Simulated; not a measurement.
Co:

```
Co
1.0
     2.48736    0.00000    0.00000
    -1.24368    2.15412    0.00000
     0.00000    0.00000    4.06329
Co
2
Direct
  0.33333 0.66667 0.74014
  0.66667 0.33333 0.25986
```

Base run:

- Program: an electronic-structure code
- Functional: PBE
- Potentials or basis: built-in PAW
- Cutoff: 420 eV (not typed: the program's choice for these potentials)
- k mesh: 10 × 10 × 6
- Occupations: fermi-dirac, width 0.05 eV
- Spin: collinear spin, ferromagnetic start
- Starting moments: [4.0, 4.0] μB
- Fixed moment: 8 μB

Its results: pressure 110.0 GPa; site moments Co +3.47 μB; largest force 1.246 eV/Å.

After a change of settings the same cell gave: pressure -6.8 GPa; site moments Co +1.06 μB; largest force 0.623 eV/Å. Which change was it?
A. fixed moment from 8 μB to 6 μB; moments at the start from [4.0, 4.0] to [3.0, 3.0]
B. fixed moment from 8 μB to 3 μB; moments at the start from [4.0, 4.0] to [1.5, 1.5]
C. fixed moment from 8 μB to 5 μB; moments at the start from [4.0, 4.0] to [2.5, 2.5]
D. fixed moment from 8 μB to 2 μB; moments at the start from [4.0, 4.0] to [1.0, 1.0]

D.

Caveats: the total moment is fixed, so each spin has its own Fermi level; the thresholds are loose for stress; the pressure on the cell as given is tens of GPa (some runs); forces of over 1 eV/Å show positions far from the minimum, so gaps and moduli don't describe the material at rest (some runs).

Run times: 7 timed runs behind this (PBE single point; inputs of 2 atoms) needed 2.8 to 4.5 s of wall time each (median 3 s), on 2 threads of Arm Neoverse V1. Launch command: `dft run input.yaml --threads 2 --pin off --max-ram 5632MiB --backend cpu --events-out ev --progress --plain --runs-dir out`. The hosts were shared, so the times are rough. The program was a development build.
